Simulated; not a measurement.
# Ti3Hg: relaxing cell and atoms, part 2 of 2

The start is Ti3Hg, a crystal from a database, its volume scaled a little. Where does it settle when we relax cell and atoms, and what is it like there?

DFT, PBE, no spin polarisation, plane waves, PAW. Relaxing cell and atoms. Earlier steps stand in the parts before.

### Step 3. More of the same log

Output, continued:

```text
iter 1 solved again at ethr=1.60e-7 eV; its pass at ethr=3.10e-3 eV (dr2=1.79e-4 eV) is discarded
SCF iter   1: F=—  HF=-42625.979467 eV  |F-HF|=—  |Δ(HF+E_count)|=         —  Δρ=3.45e-5  dr2=2.85e-7  ethr=1.60e-7  ⟨swp⟩=3.2  Hψ=7337  notcnv=0
preconditioner: auto → Kerker (q_TF=auto, 2.628 Å⁻¹)  [metal: Δε(μ)=0.037 eV  Ē_g=5.601 eV  σ=0.100 eV  W_gap=0.09  n_scr=32 (ndim 8)  ℏωp=21.7 eV  f_vac=0.000  D(μ)=7.41/eV (n_scr^D=80)]
SCF iter   2: F=—  HF=-42625.979396 eV  |F-HF|=—  |Δ(HF+E_count)|=   7.13e-5  Δρ=1.85e-5  dr2=7.79e-8  ethr=2.55e-10  ⟨swp⟩=2.0  Hψ=2525  notcnv=0
SCF iter   3: F=—  HF=-42625.979396 eV  |F-HF|=—  |Δ(HF+E_count)|=   6.04e-8  Δρ=2.61e-6  dr2=1.82e-9  ethr=6.95e-11  ⟨swp⟩=2.1  Hψ=2422  notcnv=0
SCF iter   4: F=—  HF=-42625.979396 eV  |F-HF|=—  |Δ(HF+E_count)|=   1.77e-9  Δρ=3.70e-7  dr2=1.54e-10  ethr=1.63e-12  ⟨swp⟩=2.0  Hψ=2525  notcnv=0
iter 5 did not close the SCF: its close was put off for the readings that it lacked (scf_convergence_deferred on its scf_iter line)
SCF iter   5: F=-42625.979396 eV  HF=-42625.979396 eV  |F-HF|=1.46e-11  |Δ(HF+E_count)|=  5.82e-11  Δρ=9.72e-8  dr2=2.05e-11  ethr=1.00e-12  ⟨swp⟩=1.0  Hψ=1360  notcnv=0
iter 6 did not close the SCF: its close was put off for the readings that it lacked (scf_convergence_deferred on its scf_iter line)
SCF iter   6: F=-42625.979396 eV  HF=-42625.979396 eV  |F-HF|=1.46e-11  |Δ(HF+E_count)|=  1.46e-11  Δρ=2.58e-8  dr2=6.43e-13  ethr=1.00e-12  ⟨swp⟩=1.0  Hψ=1360  notcnv=0
iter 7 did not close the SCF: its close was put off for the readings that it lacked (scf_convergence_deferred on its scf_iter line)
SCF iter   7: F=-42625.979396 eV  HF=-42625.979396 eV  |F-HF|=2.18e-11  |Δ(HF+E_count)|=  1.46e-11  Δρ=5.09e-9  dr2=3.27e-14  ethr=1.00e-12  ⟨swp⟩=1.0  Hψ=1360  notcnv=0
iter 8 did not close the SCF: its close was put off for the readings that it lacked (scf_convergence_deferred on its scf_iter line)
SCF iter   8: F=-42625.979396 eV  HF=-42625.979396 eV  |F-HF|=7.28e-12  |Δ(HF+E_count)|=    0.00e0  Δρ=1.71e-9  dr2=3.88e-15  ethr=1.00e-12  ⟨swp⟩=1.0  Hψ=1360  notcnv=0
SCF iter   9: F=-42625.979396 eV  HF=-42625.979396 eV  |F-HF|=0.00e0  |Δ(HF+E_count)|=  7.28e-12  Δρ=3.34e-10  dr2=1.17e-16  ethr=1.00e-12  ⟨swp⟩=2.3  Hψ=3471  notcnv=0
SCF 5 converged in 9 iterations: F = -42625.979396 eV  dr2 = 1.17e-16
relax step   5: F+E_penalty+E_count = -42625.97939570 eV  Δ(F+E_penalty+E_count) = +5.649e-4 eV  max|allowed force component| = 2.468e-17 eV/Å  Δτ_max = 0.0000 Å  P = +0.004 GPa  Ω = 140.347 Å³  stress off target by 3.79e-3 GPa  SCF on the basis re-selected at this cell (its energy is not comparable with the rows above)  (9 SCF iters)
basis re-selected at this cell: Δ(F+E_penalty+E_count) = +5.649e-4 eV, ΔP = +0.005 GPa vs the last step (what re-selecting the basis moved, of the pressure what is left beyond the Pulay correction that the steps carried, after the strain that the cell walked since its last selection, with what the two solves' SCF thresholds leave and, on support functions, any second-order correction that the steps lacked; it is no measure of the basis error at this ecutwfc). This SCF's stress stands 3.79e-3 GPa from its target on what of the cell is left free (relax.cell.stress_tol is 5.00e-2 GPa) and its largest allowed force component is 2.47e-17 eV/Å (relax.f_tol is 3.00e-2 eV/Å): within both
SCF converged after 9 iterations
Free energy (F): -42625.979396 eV
Harris-Foulkes:  -42625.979396 eV  (|F-HF|=0.00e0)
Internal energy: -42625.723947 eV  (E = F + TS)
E sigma→0 (E₀):  -42625.851671 eV
Entropy (-TS):   -0.255449 eV (-31.931 meV/atom)
Fermi energy:    15.198544 eV
--- Per-component energies (eV) ---
  E_band       = -1600.183079
  E_kinetic    = 2844.173807
  E_local      = -9624.917769  (includes V_loc(G=0)·N_el)
  E_nonlocal   = 185.565861
  E_hartree    = 4078.546600
  E_xc         = -1030.917364
  E_vxc        = -1263.665802  (∫ρ·V_xc dr)
  E_paw        = -26168.426827  (= ΣΔE_a)
  E_vpaw       = -1898.434923  (= ΣTr[D̂ρ^β])
  E_aug_tail   = 0.002549  (compensation charges beyond the density's cutoff)
  E_ewald      = -12909.750802
  E_smearing   = -0.255449  (= −TS)
  E_closure    = -0.000000  (closes the sum)
  Σ components = -42625.979396   (vs F -42625.979396, Δ=0.00e0)
--- Forces (eV/Å), atoms counted from 1 ---
  atom   1  Ti     0.00000000    -0.00000000    -0.00000000
  atom   2  Ti    -0.00000000    -0.00000000     0.00000000
  atom   3  Ti     0.00000000     0.00000000     0.00000000
  atom   4  Ti     0.00000000     0.00000000    -0.00000000
  atom   5  Ti    -0.00000000     0.00000000    -0.00000000
  atom   6  Ti     0.00000000    -0.00000000    -0.00000000
  atom   7  Hg    -0.00000000     0.00000000     0.00000000
  atom   8  Hg    -0.00000000     0.00000000     0.00000000
  max |Σ_I F_I| component: 1.47e-17 eV/Å
--- Stress (GPa, compression-positive) ---
        0.003788      -0.000000       0.000000
       -0.000000       0.003788      -0.000000
        0.000000      -0.000000       0.003788
  P = ⅓ Tr σ = 0.0038 GPa (0.038 kbar)
--- Band table (eV; the first three rows and the last of 20) ---
  k-point 0: bands = ["-100.4555", "-100.4555", "-48.8383", "-48.8383", "-48.8383", "-48.8382", "-48.8382", "-48.8382", "-41.5190", "-41.4780", "-41.4780", "-41.3521", "-41.3521", "-41.3521", "-18.0935", "-18.0935", "-18.0137", "-17.9019", "-17.9019", "-17.9019", "-17.7217", "-17.7217", "-17.7217", "-17.7127", "-17.7127", "-17.7127", "-17.6661", "-17.6661", "-17.6661", "-17.1420", "-17.1420", "-17.1420", "7.2060", "7.4618", "7.4618", "7.5883", "7.5883", "7.5883", "7.6317", "7.6317", "7.8129", "7.8129", "7.8129", "9.7437", "13.2775", "13.2775", "13.2775", "13.8824", "13.8824", "13.8824", "13.9241", "13.9241", "13.9421", "13.9421", "13.9421", "14.2584", "14.7870", "15.7273", "15.7273", "15.7515", "15.7515", "15.7515", "17.3147", "17.3147", "17.3147", "17.8557", "17.8557", "18.2944"]
  k-point 1: bands = ["-100.4555", "-100.4555", "-48.8384", "-48.8383", "-48.8383", "-48.8382", "-48.8382", "-48.8382", "-41.5155", "-41.4795", "-41.4733", "-41.3590", "-41.3521", "-41.3521", "-18.0922", "-18.0735", "-17.9962", "-17.9007", "-17.9007", "-17.8892", "-17.7357", "-17.7357", "-17.7212", "-17.7190", "-17.6966", "-17.6966", "-17.6693", "-17.6693", "-17.6689", "-17.1898", "-17.1421", "-17.1421", "7.3289", "7.4631", "7.4798", "7.5871", "7.5871", "7.5974", "7.6244", "7.6306", "7.7911", "7.7911", "7.7994", "9.6608", "13.0231", "13.3262", "13.3262", "13.4347", "13.8402", "13.8961", "13.8961", "14.0109", "14.0109", "14.1867", "14.2612", "14.4390", "14.8525", "15.7267", "15.7332", "15.7568", "15.7679", "15.7679", "17.3124", "17.3124", "17.3461", "17.7565", "17.7840", "18.2338"]
  k-point 2: bands = ["-100.4555", "-100.4555", "-48.8384", "-48.8383", "-48.8383", "-48.8383", "-48.8382", "-48.8382", "-41.5073", "-41.4837", "-41.4584", "-41.3781", "-41.3521", "-41.3521", "-18.0887", "-18.0669", "-17.8981", "-17.8981", "-17.8920", "-17.8580", "-17.7469", "-17.7469", "-17.7449", "-17.7113", "-17.6830", "-17.6830", "-17.6766", "-17.6738", "-17.6738", "-17.3224", "-17.1422", "-17.1422", "7.4718", "7.5124", "7.5578", "7.5839", "7.5839", "7.6235", "7.6237", "7.7410", "7.7438", "7.7438", "7.7630", "9.3790", "12.5647", "12.9107", "13.4020", "13.4020", "13.9212", "13.9212", "14.2072", "14.2556", "14.2556", "14.4723", "14.5694", "14.6146", "15.0316", "15.6611", "15.7070", "15.7322", "15.7322", "15.7929", "17.2810", "17.3249", "17.3249", "17.5897", "17.6427", "17.9052"]
  k-point 19: bands = ["-100.4555", "-100.4555", "-48.8384", "-48.8384", "-48.8384", "-48.8383", "-48.8383", "-48.8383", "-41.4414", "-41.4361", "-41.4361", "-41.4077", "-41.4077", "-41.4044", "-17.8670", "-17.8633", "-17.7998", "-17.7998", "-17.7975", "-17.7715", "-17.7715", "-17.7431", "-17.6990", "-17.6990", "-17.6949", "-17.6949", "-17.6707", "-17.6631", "-17.6631", "-17.5063", "-17.4999", "-17.4999", "7.5116", "7.5260", "7.5260", "7.5679", "7.5679", "7.5998", "7.6006", "7.6006", "7.6121", "7.6121", "9.4263", "9.4718", "12.3341", "12.6224", "12.6224", "13.2950", "13.2950", "13.6463", "14.7835", "14.8379", "14.8379", "15.0293", "15.0797", "15.0797", "15.8168", "15.8168", "16.0833", "16.0974", "16.2022", "16.2022", "16.5419", "16.5419", "16.6550", "16.6550", "17.4287", "17.4659"]
--- Relaxed structure (4 steps of the walk, 3 accepted, 1 SCFs on fresh bases) ---
  F+E_penalty+E_count = -42625.97939570 eV   max|allowed force component| = 2.468e-17 eV/Å   (the final SCF, on the basis selected at the relaxed cell)
  cell:  # Å, volume = 140.3473 Å³
    - [5.196783862745056, -2.006177025403371e-34, 5.617295671129437e-35]
    - [-2.006177025403371e-34, 5.196783862745056, 0.0]
    - [3.129636159629258e-34, 0.0, 5.196783862745056]
  atoms:
    - { symbol: Ti, position: [0.24999999999999997, 6.393416942841125e-36, 0.49999999999999994] }
    - { symbol: Ti, position: [0.49999999999999994, 0.75, -1.965822130069734e-36] }
    - { symbol: Ti, position: [0.75, 2.2923104243854318e-35, 0.49999999999999994] }
    - { symbol: Ti, position: [0.49999999999999994, 0.24999999999999997, -6.185147677536481e-36] }
    - { symbol: Ti, position: [-1.1003809240268391e-35, 0.49999999999999994, 0.75] }
    - { symbol: Ti, position: [-2.2702848258244362e-35, 0.49999999999999994, 0.24999999999999997] }
    - { symbol: Hg, position: [-3.332308244874305e-36, 3.7443517553691055e-36, -4.315219309909173e-37] }
    - { symbol: Hg, position: [0.49999999999999994, 0.49999999999999994, 0.49999999999999994] }
--- Löwdin populations: 8 sites ---
  site symbol       q [e]
     0     Ti     12.0102
     1     Ti     12.0102
     2     Ti     12.0102
     3     Ti     12.0102
     4     Ti     12.0102
     5     Ti     12.0102
     6     Hg     19.0086
     7     Hg     19.0086
  spilling = 0.017160 (of n_electrons = 112.000000)
--- Bader charges: 8 sites ---
  site symbol  charge [e]  shift [e]
     0     Ti      0.6627     0.0017
     1     Ti      0.6627     0.0017
     2     Ti      0.6628     0.0017
     3     Ti      0.6627     0.0017
     4     Ti      0.6628     0.0017
     5     Ti      0.6628     0.0017
     6     Hg     -1.9883     0.0051
     7     Hg     -1.9882     0.0051
  estimated error of the sums over rays = 3.6e-4 e
```

It took 1.8 min on 2 threads of Arm Neoverse N1, shared host; peak memory 0.54 GiB.

Step by step:

```tsv
step	energy from step 1 (eV/cell)	largest force component (eV/Å)	pressure (GPa)	volume (Å³)
1	0.0000	0.0000	-2.16	143.07
2x	0.0212	0.0000	3.50	136.47
3	-0.0192	0.0000	-0.11	140.47
4	-0.0193	0.0000	0.00	140.35
5	-0.0187	0.0000	0.00	140.35
```

Step 1 is the start. Step 5 repeats the geometry before on a plane-wave basis chosen anew for that cell, so the energy can jump there without any move; the table keeps such jumps. 1 step was tried and not accepted (marked x).

| input's cell | before | after | change |
| --- | --- | --- | --- |
| a (Å) | 5.230 | 5.197 | -0.6 % |
| b (Å) | 5.230 | 5.197 | -0.6 % |
| c (Å) | 5.230 | 5.197 | -0.6 % |
| volume (Å³/atom) | 17.88 | 17.54 | -1.9 % |

### Step 4. States by energy

Counts of states in windows (eV from the Fermi level; tetrahedra), total and projected:

```tsv
from	to	total	Hg s	Hg d	Ti s	Ti d
-8.0	-7.0	20.50	0.21	19.09	0.62	0.52
-7.0	-6.0	1.80	0.85	0.09	0.64	0.18
-6.0	-5.0	1.70	1.06	0.03	0.24	0.35
-5.0	-4.0	0.00	0.00	0.00	0.00	0.00
-4.0	-3.0	2.18	0.11	0.03	1.33	0.60
-3.0	-2.0	2.34	0.12	0.05	1.03	0.98
-2.0	-1.0	7.17	0.02	0.12	1.18	5.13
-1.0	0.0	12.68	0.08	0.13	0.50	10.90
0.0	1.0	10.70	0.03	0.17	0.30	9.52
```

The bands computed are complete only to about 1.8 eV above the Fermi level.

### Step 5. Charges

By element, from the tables in the log (a charge is positive for electrons lost): Löwdin charges also hold the electrons that the projection spills.

```tsv
element	atoms	Bader charge (e)	Bader volume (Å³)	Löwdin charge (e)
Ti	6	+0.66	14.2	-0.01
Hg	2	-1.99	27.7	+0.99
```

The Löwdin projection spills 1.7 % of the electrons and depends on the orbitals chosen; where it disagrees with Bader's partition, neither is an observable.

### Step 6. Fields in real space

Maps in the plane spanned by b and c at height 0.000 along a (axes of the input's cell), one cell: b runs left to right (16 points from zero), c bottom to top (16 points), 90° apart. Near the nuclei they are pseudo-fields.

Valence density. Ten steps from '0' (0.17 e/Å³) to '9' (17.40 e/Å³), finer at the low end (step k begins (100^(k/10) - 1)/99 of the way up):
```
9863100121001368
7642002565200246
3320014787410023
1100015888510001
0000014787410000
0000002565200000
0000000121000000
1000000010000000
0000000121000000
0000002565200000
0000014787410000
1100015888510001
3320014787410023
7642002565200246
9863100121001368
9973100010001379
```

ELF. Ten even steps from '0' (0.01) to '9' (0.78):
```
8754431232134457
6544412676214445
4434217747712434
4444218404812444
4455216747612554
2356523676325653
2357852232258753
2358985323589853
2357852232258753
2356523676325653
4455216747612554
4444218404812444
4434217747712434
6544412676214445
8754431232134457
9864442222244468
```

Atoms within 0.2 Å of the plane, in fractions of b and c: Ti at (0.50, 0.75), Ti at (0.50, 0.25), Hg at (0.00, 1.00).

Scans along the contacts give these minima of the density:

```tsv
contact	length (Å)	minimum at (fraction)	density (e/Å³)	ELF
Ti1–Ti3	2.598	0.50	0.280	0.21
```

```
fraction  Ti1–Ti3
     0.2     5.12
     0.3     1.35
     0.4    0.398
     0.5     0.28
     0.6    0.398
     0.7     1.35
     0.8     5.12
```

(Smooth valence density in e/Å³ at fractions of each contact.)

### Step 7. Outcome

This closing draws on all 2 parts.

| quantity | value |
| --- | --- |
| moves | 2 |
| energy gained | 2.4 meV/atom |
| largest move | 0.00 Å |
| space group (0.01 Å), before / after | Pm-3n / Pm-3n |
| cell | a = 5.197 Å, b = 5.197 Å, c = 5.197 Å, α = 90.00°, β = 90.00°, γ = 90.00° |
| volume | 17.54 Å³/atom (-1.9 %) |
| pressure at the end | 0.00 GPa |
| formation energy (elements from separate runs) | -0.12 eV/atom |
| character | metal |
| density of states, mean within 0.25 eV of the Fermi level | 6.5 per eV per cell |
| Bader charges | Ti +0.66, Hg -1.99 e |

What this shows: The volume shrank by 1.9 %, and the atoms end where they began within the cell; the energy fell by 2.4 meV per atom. With 48 symmetry operations imposed, the end may be a saddle point towards distortions that break them. The cell is metallic; within 0.25 eV of the Fermi level the density of states averages 6.5 per eV per cell, mostly Ti d (87 %). Set against separate runs on the elements (Ti hcp, alpha-Hg (rhombohedral)), it forms at -0.12 eV per atom, a bound cell by that test. Ti loses most charge (+0.66 e on average) and Hg gains most (-1.99 e).
